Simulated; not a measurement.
Write the native input for the program that does the following.

```
Task                : density of states
Functional          : PBEsol
Potentials or basis : all-electron PAW datasets made for the crystal
Cutoff              : 380 eV (chosen from the basis error)
k mesh              : 11 × 11 × 11
Occupations         : fermi-dirac, width 0.05 eV
Spin                : no spin polarisation
```

Mo2N:

```
Mo N
1.0
     1.44078    0.83184    5.00210
    -1.44078    0.83184    5.00210
     0.00000   -1.66367    5.00210
Mo N
2 1
Direct
  0.75711 0.75711 0.75711
  0.24289 0.24289 0.24289
  0.00000 0.00000 0.00000
```

The cell comes from a database or a generator and needn't be the stable form of this composition.

The input as run:

input.yaml

```yaml
crystal:
  lattice:
    - [1.4407811828, 0.8318354037, 5.0020960731]
    - [-1.4407811828, 0.8318354037, 5.0020960731]
    - [0.0, -1.6636708075, 5.0020960731]
  atoms:
    - { symbol: Mo, position: [0.75710852, 0.75710852, 0.75710852] }
    - { symbol: Mo, position: [0.24289148, 0.24289148, 0.24289148] }
    - { symbol: "N", position: [0.0, 0.0, 0.0] }
kpoints:
  mp_grid: { grid: [11, 11, 11] }
scf:
  occupations: { method: fermi_dirac, width: 0.05 }
hamiltonian:
  xc: pbesol
  pseudopotentials: { kind: all_electron, datasets: crystal }
output:
  forces: true
  stress: true
  eigenvalues: true
  dos: { projected: false, de: 0.1, e_range: [-10, 6] }
```

Potentials or basis: all-electron PAW datasets made for the crystal.

Run with:

```console
$ dft run input.yaml --threads 2 --pin off --max-ram 8192MiB --backend cpu --events-out ev --progress --plain --runs-dir out
```

Results of the run:

```yaml
Pressure: -7.0 GPa
Largest_force: 0.280 eV/Å
Band_gap_on_the_k_mesh: none (metal or under the smearing width)
```

Caveat: the program warned that the printed levels may be off, so bands, gaps and densities of states are rough; the density of states is complete only up to the lowest level of the last band computed.

Wall time 11 s on 2 threads of Arm Neoverse V2 (shared host), peak memory 0.76 GiB.
